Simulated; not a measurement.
# Relaxing ZnNi

Computed with DFT PBE, scalar-relativistic, plane waves, PAW. Run with 420 eV cutoff, 16×16×12 k-mesh, Gaussian smearing of 0.10 eV, no spin polarisation.

What was changed: biaxial strain in the a-b plane, c and atoms relaxed: +1.0 %.

Input:

```yaml
crystal:
  lattice:
    - [2.740577973, 0.0, 0.0]
    - [0.0, 2.740577973, 0.0]
    - [0.0, 0.0, 3.259897356]
  atoms:
    - { symbol: Zn, position: [0.5, 0.5, 0.5] }
    - { symbol: Ni, position: [0.0, 0.0, 0.0] }
basis:
  ecutwfc: 420
kpoints:
  mp_grid: { grid: [16, 16, 12] }
hamiltonian:
  xc: pbe
scf:
  occupations: { method: gaussian, width: 0.1 }
output:
  forces: true
  stress: true
  eigenvalues: true
relax:
  adjacent_minimum: "off"
  f_tol: 0.008
  max_steps: 40
  cell: { stress_tol: 0.05, fix: [a, b, gamma] }
```

F is the free energy. Steps run on the plane waves of an earlier cell, but the last one, and at times one on the way, on a freshly chosen basis, so a repeated geometry can differ a little in energy. The held parts of the cell keep their stress, so P needn't end at zero.

Steps:

| step | F − F(1) (eV) | largest force component (eV/Å) | V (Å³/atom) | P (GPa) |
| --- | --- | --- | --- | --- |
| 1 | 0.0000 | 0.000 | 12.242 | -2.00 |
| 2 | -0.0008 | 0.000 | 12.194 | -1.45 |
| 3 | -0.0013 | 0.000 | 12.126 | -0.66 |
| 4 | -0.0011 | 0.000 | 12.126 | -0.66 |

Relaxed structure:

```yaml
crystal:
  lattice:
    - [2.74058, 0.00000, 0.00000]
    - [0.00000, 2.74058, 0.00000]
    - [0.00000, 0.00000, 3.22895]
  atoms:
    - { symbol: Zn, position: [0.50000, 0.50000, 0.50000] }
    - { symbol: Ni, position: [0.00000, 0.00000, 0.00000] }
```

Symmetry: P4/mmm, No. 123, tetragonal system. Conventional cell: a = 2.741 Å, b = 2.741 Å, c = 3.229 Å, α = 90.00°, β = 90.00°, γ = 90.00°. Around Zn (site symmetry 4/mmm) lie 8 Ni at 2.52 Å and 4 Zn at 2.74 Å. Ni (site symmetry 4/mmm) has 8 Zn at 2.52 Å and 4 Ni at 2.74 Å as nearest neighbours.

The run converged. The run took about 18 core-seconds.